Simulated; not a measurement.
InHg, DFT, PBEsol, all-electron LAPW, scalar-relativistic, run on 1 thread of Arm Neoverse V2 on a shared host.

The cell is COD entry 2106113, as deposited and not checked against the literature; nothing was relaxed. The listed cell was then made from it by scaling, straining or moving an atom.

Command: `dft run input.yaml --threads 1 --pin off --max-ram 3072MiB --backend cpu --events-out ev --progress --plain --runs-dir out`

```yaml
crystal:
  lattice:
    - [1.7800282773, 1.0276998051, 4.3746498569]
    - [-1.7800282773, 1.0276998051, 4.3746498569]
    - [0.0, -2.0553996102, 4.3746498569]
  atoms:
    - { symbol: In, position: [0.5, 0.5, 0.5] }
    - { symbol: Hg, position: [0.0, 0.0, 0.0] }
kpoints:
  mp_grid: { grid: [11, 11, 11] }
  band_path:
    path:
      - [0.0, 0.0, 0.0]
      - [0.5, 0.5, 0.5]
      - [0.7965412235, 0.2034587765, 0.5]
      - [0.5, -0.2034587765, 0.2034587765]
      - [0.5, 0.0, 0.0]
      - [0.0, 0.0, 0.0]
      - [0.3517293882, -0.3517293882, 0.0]
      - [0.6482706118, 0.0, 0.3517293882]
      - [0.5, 0.0, 0.5]
    npoints: 5
scf:
  occupations: { method: fermi_dirac, width: 0.05 }
hamiltonian:
  xc: pbesol
  pseudopotentials: { kind: all_electron, lapw: { basis_error: 0.001 } }
output:
  forces: true
  stress: true
  eigenvalues: true
```

Task: How large is the problem that the program sets up?

Result: 146 irreducible k-points, 383 plane waves at Γ, 33 bands.

Task: About how long does it take, and how much memory does it use?

Result: 52 s of wall time for 8 SCF iterations, with a peak of 0.66 GiB. Times on shared machines scatter by tens of per cent.
